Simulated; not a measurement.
**RbO from LDA upwards**

The starting cell is an entry of the Crystallography Open Database (1963):

```yaml
crystal:
  lattice:
    - [-2.10050, 2.99150, 3.53750]
    - [2.10050, -2.99150, 3.53750]
    - [2.10050, 2.99150, -3.53750]
  atoms:
    - { symbol: Rb, position: [0.75000, 0.75000, 0.00000] }
    - { symbol: Rb, position: [0.25000, 0.25000, 0.00000] }
    - { symbol: O, position: [0.62500, 0.00000, 0.62500] }
    - { symbol: O, position: [0.37500, 0.00000, 0.37500] }
```

Atoms and cell were relaxed at zero pressure with plane-wave PAW DFT (one set of PAW datasets, made under PBE, for all functionals; 420 eV; 6×6×6 Γ-centred mesh, fermi-dirac occupations of width 0.020 eV; no spin polarisation, no spin-orbit coupling, no dispersion correction), keeping the symmetry (Immm, No. 71).

Task: Which functional gives the smallest cell, and how wide is the spread?

Result: The relaxed conventional cells:

```
functional  a (Å)  b (Å)  c (Å)  volume (Å³/atom)  formation energy (eV/atom)
       LDA  4.063  5.809  6.835             20.17                      -1.282
    PBEsol  4.158  5.927  7.010             21.60                      -1.056
       PBE  4.261  6.065  7.189             23.22                      -0.984
 the entry  4.201  5.983  7.075             22.23                           –
```

LDA gives the smallest volume and PBE the largest, 15.2 % more, the usual order, since LDA overbinds and PBE's gradient terms loosen the lattice. Against the entry's volume: LDA -9.3 %, PBEsol -2.8 %, PBE +4.5 %. No verdict is drawn from this: the entry is old or was flagged in a check, so the entry may be off as well as the functionals. The formation energies span 0.30 eV an atom, lowest under LDA.

Caveats: each relaxation keeps the start's symmetry, so a distorted cell may lie lower; computed cells are at 0 K with fixed nuclei, while the entry holds thermal expansion, often some tenths of a per cent in volume and more in soft crystals; formation energies are at zero smearing against the elements' usual phases under the same functional, gases as free molecules, uncorrected.

Run times: 4 timed runs behind this (inputs of 4 atoms) took 17 to 18 s of wall time each, on 2 threads of Intel Xeon Platinum 8375C (Ice Lake). Launch command: `dft run input.yaml --threads 2 --pin off --max-ram 5632MiB --backend cpu --events-out ev --progress --plain --runs-dir out`. The hosts were shared, and the program was a development build.
